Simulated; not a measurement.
# InCuSnS₄ — ¹¹⁹Sn Mössbauer parameters

Cell: a computed structure from the Materials Project (it need not be an observed phase), taken as it stands.

```cif
data_structure
_symmetry_space_group_name_H-M 'P 1'
_symmetry_Int_Tables_number 1
_cell_length_a 7.4818
_cell_length_b 7.4818
_cell_length_c 7.4818
_cell_angle_alpha 119.882
_cell_angle_beta 119.869
_cell_angle_gamma 90.216
_cell_volume 296.70
loop_
_atom_site_label
_atom_site_type_symbol
_atom_site_fract_x
_atom_site_fract_y
_atom_site_fract_z
_atom_site_occupancy
In1 In 0.00000 0.50000 0.50000 1
In2 In 0.50000 0.50000 0.00000 1
Cu3 Cu 0.12840 0.87840 0.25000 1
Cu4 Cu 0.87160 0.12160 0.75000 1
Sn5 Sn 0.50000 0.00000 0.00000 1
Sn6 Sn 0.50000 0.50000 0.50000 1
S7 S 0.25301 0.24841 0.00460 1
S8 S 0.74380 0.24841 0.49540 1
S9 S 0.74397 0.74004 0.49606 1
S10 S 0.74397 0.24791 0.00394 1
S11 S 0.74699 0.75159 0.99540 1
S12 S 0.25620 0.75159 0.50460 1
S13 S 0.25603 0.25996 0.50394 1
S14 S 0.25603 0.75209 0.99606 1
```

Atom numbers follow the list; atoms alike are taken as one site, whose name carries the number of the first.

The numbers come from a DFT calculation (PBE, plane waves and PAW, scalar-relativistic, 420 eV cutoff, Γ-centred 5×5×5 k-points, Fermi–Dirac smearing 0.02 eV).

Isomer shifts (against SnO₂) follow from the electron density at the nucleus, δ = α(ρ − ρ₀), with α = 0.099 mm s⁻¹ a₀³ and ρ₀ = 183191.44 a₀⁻³ from a line fitted to 8 measured compounds at this level of theory (rms miss 0.12 mm/s). ΔE_Q = ½eQV_zz(1 + η²/3)^½ with Q = -0.132 b for the 23.9 keV state.

(1) Give the isomer shift and quadrupole splitting of each Sn site.

Answers

(1) 

```
site  atoms         first shell  ρ − ρ₀ (a₀⁻³)  δ (mm/s)  ΔE_Q (mm/s)     η
  Sn   5, 6  6 S at 2.58–2.63 Å           13.6      1.34         0.33  0.36
```

The shift of Sn is between ionic Sn(IV) and covalent tin.

Without spin–orbit coupling (the program notes it for Sn) the gradients can shift by some per cent, and by up to a factor of two, as the program warns. With a gap of 0.4 eV on this mesh, the gradients can still move by some per cent as the k-mesh gets denser.

Hardware: 1 thread of AMD EPYC 7R13 Processor (Zen 3) (x86_64; 4 cores open to the job, memory cap 2.5 GiB, no GPU), a shared host with a load of 1.1 a core. Wall time 76 s, CPU time 76 s, peak memory 1 GiB.
